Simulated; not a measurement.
# Ga2Au: hydrostatic pressure series

The calculation used DFT PBE, scalar-relativistic, plane waves, PAW. (420 eV cutoff, 12×12×12 k-mesh, Gaussian smearing of 0.10 eV, no spin polarisation)

Starting point, cell and atoms relaxed:

```yaml
crystal:
  lattice:
    - [0.00000, 3.10677, 3.10677]
    - [3.10677, 0.00000, 3.10677]
    - [3.10677, 3.10677, 0.00000]
  atoms:
    - { symbol: Ga, position: [0.25000, 0.25000, 0.25000] }
    - { symbol: Ga, position: [0.75000, 0.75000, 0.75000] }
    - { symbol: Au, position: [0.00000, 0.00000, 0.00000] }
```

Cell and atoms are relaxed at each pressure within the symmetry of the start, at zero temperature, so transitions that lower the symmetry aren't seen. The k-mesh given is that at zero pressure and may differ at others. a, b and c are the lengths of the cell vectors above.

Spin–orbit coupling is left out, which can shift energies with elements as heavy as these.

```tsv
P (GPa)	V (Å³/atom)	V/V0	a (Å)	b (Å)	c (Å)
-2	20.65	1.033	4.441	4.441	4.441
0	19.99	1.000	4.394	4.394	4.394
2	19.42	0.971	4.351	4.351	4.351
5	18.77	0.939	4.302	4.302	4.302
10	17.92	0.896	4.236	4.236	4.236
20	16.72	0.836	4.139	4.139	4.139
40	15.21	0.761	4.011	4.011	4.011
```

(1) What bulk modulus and pressure derivative fit these points?

Answers

(1) A third-order Birch–Murnaghan fit gives B0 = 67 GPa and B0' = 5.8.

Timing: 7 of the runs behind this (inputs of 3 atoms) took 10 to 20 s of wall time each (median 11 s), on one thread (processor not recorded). Among them: PBE cell relaxation, 20 s. The program was a development build.
